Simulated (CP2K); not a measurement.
The system is MoPt.

```
CELL_PARAMETERS angstrom
2.82147 0.00000 0.00000
-1.41074 2.44347 0.00000
0.00000 0.00000 4.52709
ATOMIC_POSITIONS crystal
Pt 0.33333 0.66667 0.50000
Mo 0.66667 0.33333 0.00000
```

The cell comes from a database or a generator and needn't be the stable form of this composition.

```yaml
Program: CP2K 2026.2
Task: single point
Functional: PBE
Potentials_or_basis: POTENTIAL_UZH Pt GTH-PBE-q18, Mo GTH-PBE-q14; TZVP-MOLOPT-PBE-GTH basis
Density_cutoff: 6123 eV
k_mesh: 11 × 11 × 6
Occupations: fermi-dirac, width 0.05 eV
Spin: no spin polarisation
```

On this cell: pressure -1.0 GPa; largest force under 0.003 eV/Å; band gap on the k mesh none (metal or under the smearing width).

The same run follows on a disturbed copy (atoms moved at random, drawn with an rms of 0.05 Å):

```
Pt Mo
1.0
     2.82147    0.00000    0.00000
    -1.41074    2.44347    0.00000
     0.00000    0.00000    4.52709
Pt Mo
1 1
Direct
  0.34047 0.67030 0.50350
  0.67742 0.33100 0.01314
```

Problem. What changes?

Solution. The energy (extrapolated to zero smearing) moves by +5.8 meV/atom; pressure -0.7 GPa; largest force 0.472 eV/Å; band gap on the k mesh none (metal or under the smearing width).

Forces on the atoms (eV/Å):
```
Pt   0.095 -0.074  0.457
Mo  -0.095  0.074 -0.457
```

Stress tensor (GPa, compression positive):
```
-1.60  0.28  0.11
 0.28 -1.17 -0.08
 0.11 -0.08  0.71
```

Caveats: the basis of atomic orbitals isn't converged, which shifts pressures, moduli and gaps.

Time and hardware: of two timed runs behind this (PBE single point; inputs of 2 atoms), the shorter took 1.9 min of wall time and the longer 2.5 min, on one thread of Arm Neoverse V2. Launch command: `OMP_NUM_THREADS=1 cp2k.psmp -i mopt_scf.inp -o mopt_scf.out`. The hosts were shared, so the times are rough.
